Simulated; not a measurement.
## TiRu: the change of energy less free atoms and pressure with volume scale

Periodic Kohn-Sham DFT of a crystal at fixed atoms, scaled to volume_scale times the given cell; pressure positive in compression, energy less spherical unpolarised free atoms, largest_vzz the field gradient of largest size among the nuclei. The results are calculated, by an electronic-structure code.

The cell before it is scaled or strained (space group Pm-3m, No. 221):
```
cell vectors (Å)
   3.0670     0.0000     0.0000
   0.0000     3.0670     0.0000
   0.0000     0.0000     3.0670
atoms (fractions of the cell vectors)
Ti  0.50000  0.50000  0.50000
Ru  0.00000  0.00000  0.00000
```

Settings of every row: method all-electron LAPW; functional PBE; relativity scalar; k mesh 13x13x13; filling fermi-dirac; smearing width 0.08 eV; basis error target 0.5 meV/atom; nucleus gaussian.

Atom start moment: 0 on all atoms.

| row | volume scale | V (Å³/atom) | energy less free atoms (eV/atom) | pressure (GPa) |
| --- | --- | --- | --- | --- |
| 1 | 0.96 | 13.848 | -8.6983 | 13.105 |
| 2 | 0.98 | 14.136 | -8.717 | 7.794 |
| 3 | 1 | 14.425 | -8.7267 | 3.013 |
| 4 | 1.02 | 14.713 | ? | ? |
| 5 | 1.04 | 15.002 | -8.7223 | -5.169 |

Question: what energy less free atoms and pressure should row 4 give?

Worked fit of energy less free atoms. Take u = (V_r/V)^(2/3) − 1 with V_r = 14.28 Å³ an atom, which is twice the finite (Eulerian) strain; such expansions in the strain, on which the Birch-Murnaghan equation of state is built, carry the rest volume and the bulk modulus. The shown rows have u = 0.02069, 0.00678, -0.00671, -0.03235. Least squares give energy less free atoms = −8.72291 + 0.7181 × u + 22.782 × u² eV/atom; a straight line predicts inner rows, each left out in turn, worse (root mean square 0.01 against 9.6e-06 eV/atom). All shown rows lie on it to the printed digit. Its lowest point lies at u = -0.0158, or V = 14.62 Å³ an atom, and the curvature there gives the bulk modulus at fixed shape and fractions, B = (4/9)(1 + u)² E″(u)/V = 215 GPa. The withheld row has u = -0.01972, so the fit gives −8.72291 + 0.7181 × (-0.01972) + 22.782 × (-0.01972)² = -8.7282 eV/atom.

The calculation gave -8.7282 eV/atom. The fit meets it to the printed digit.

Worked fit of pressure. Take u = (V_r/V)^(2/3) − 1 with V_r = 14.28 Å³ an atom, which is twice the finite (Eulerian) strain; such expansions in the strain, on which the Birch-Murnaghan equation of state is built, carry the rest volume and the bulk modulus. The shown rows have u = 0.02069, 0.00678, -0.00671, -0.03235. Least squares give pressure = 5.3494 + 355.364 × u + 935.18 × u² GPa; a straight line predicts inner rows, each left out in turn, worse (root mean square 0.41 against 0.016 GPa). The rows lie off it by 0.003, -0.008, 0.006, -0.001 (root mean square 0.0052 GPa). The pressure vanishes at u = -0.0157, or V = 14.62 Å³ an atom, and there the bulk modulus at fixed shape and fractions is B = −V dP/dV = (2/3)(1 + u) dP/du = 214 GPa. The withheld row has u = -0.01972, so the fit gives 5.3494 + 355.364 × (-0.01972) + 935.18 × (-0.01972)² = -1.295 GPa.

The calculation gave -1.294 GPa. The fit lies 0.001 GPa (0.0055 % of the column's range) below it, one unit of the last digit.

Run times: 5 timed runs behind this (inputs of 2 atoms) took 7.1 to 12 s of wall time each (median 9 s), on one thread (processor not recorded). The program was a development build.
